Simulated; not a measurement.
AlCu: moving Cu off its site

AlCu, Pm-3m, a = 2.998 Å (as given, not relaxed at this level: -4.8 GPa). The structure is a Materials Project entry; whether it is the stable form wasn't checked. The program: PBEsol, PAW, 420 eV, Γ-centred 16×16×16 mesh on 2 atoms, Gaussian smearing 0.15 eV; no spin polarisation.

```xyz
2
Lattice="2.9975 0.0000 0.0000 0.0000 2.9975 0.0000 0.0000 0.0000 2.9975" Properties=species:S:1:pos:R:3 pbc="T T T"
Al    0.0000    0.0000    0.0000
Cu    1.4988    1.4988    1.4988
```

Atom 2 (Cu) moves by x along the unit vector (-0.577, -0.577, -0.577), with its periodic images; all else is held. y is the free energy of the cell over the start, F the force along the path summed over the moved atoms. Symmetry makes y even in x.

| x (Å) | y (meV) | F (eV/Å) |
| --- | --- | --- |
| -0.3000 | ? | ? |
| -0.1500 | 42.7 | 0.59 |
| 0.0000 | 0.0 | 0.00 |
| 0.0375 | 2.6 | -0.14 |
| 0.0750 | 10.4 | -0.28 |
| 0.1125 | 23.7 | -0.43 |
| 0.1875 | 67.9 | -0.76 |
| 0.2250 | 99.8 | -0.95 |
| 0.2625 | 139.0 | -1.15 |

Q: Fit y = c2 x² + c4 x⁴ to the energies of the other rows, give the force constant, and predict energy and force of the missing row.

A: Least squares on the rows shown. y = 1841.1 x² + 2559.8 x⁴. The force constant is 2 c2 = 3.68 eV/Å², for the cell as given, at -4.8 GPa (for all images moving together, not for a lone atom). With two atoms in a cubic cell this is the optical mode at Γ (in a metal it hangs on mesh and smearing): ω = 521.5 √(2 c2/μ) = 230 cm⁻¹ for μ = 18.94 u. The force −dy/dx at the missing row is 1.38 eV/Å (computed 1.39). At x = -0.3000 the fit asked for gives 186.4 meV. The run gave 186.6 meV, so the fit is 0.2 meV too low, a small miss on the scale of the series.

Cu sits in a single, slightly hardening well: the energy rises in every computed row away from the centre, and the positive quartic term remains a modest correction to the harmonic one even at the largest displacement. The path takes Cu straight towards one Al neighbour and away from the opposite one. Inversion symmetry cancels the odd terms, leaving the convexity of the short-range repulsion, which probably accounts for most of the stiffening. Metallic screening removes any long-range dipole field that could soften such a polar displacement or split the optical mode at Γ, so 230 cm⁻¹ applies to all three branches. Cubic symmetry likewise makes the force constant the same in every direction, whereas the quartic term belongs to this direction alone. Since the negative pressure means a stretched cell, the mode would probably be stiffer at the relaxed volume. The restoring force shows stability against this sublattice shift only; shear or zone-boundary instabilities remain possible, and equiatomic AlCu is in fact known as a monoclinic phase at low temperature.

Time and hardware: 9 of the runs behind this (PBEsol single point; inputs of 2 atoms) took 6.2 to 9 s of wall time each (median 6.5 s), on one thread of AMD EPYC 7R43 (Zen 3) or Intel Xeon 6975P-C (Granite Rapids). Launch command: `dft run input.yaml --threads 1 --pin off --max-ram 2560MiB --backend cpu --events-out ev --progress --plain --runs-dir out`. The hosts were shared with other jobs. The program was a development build.
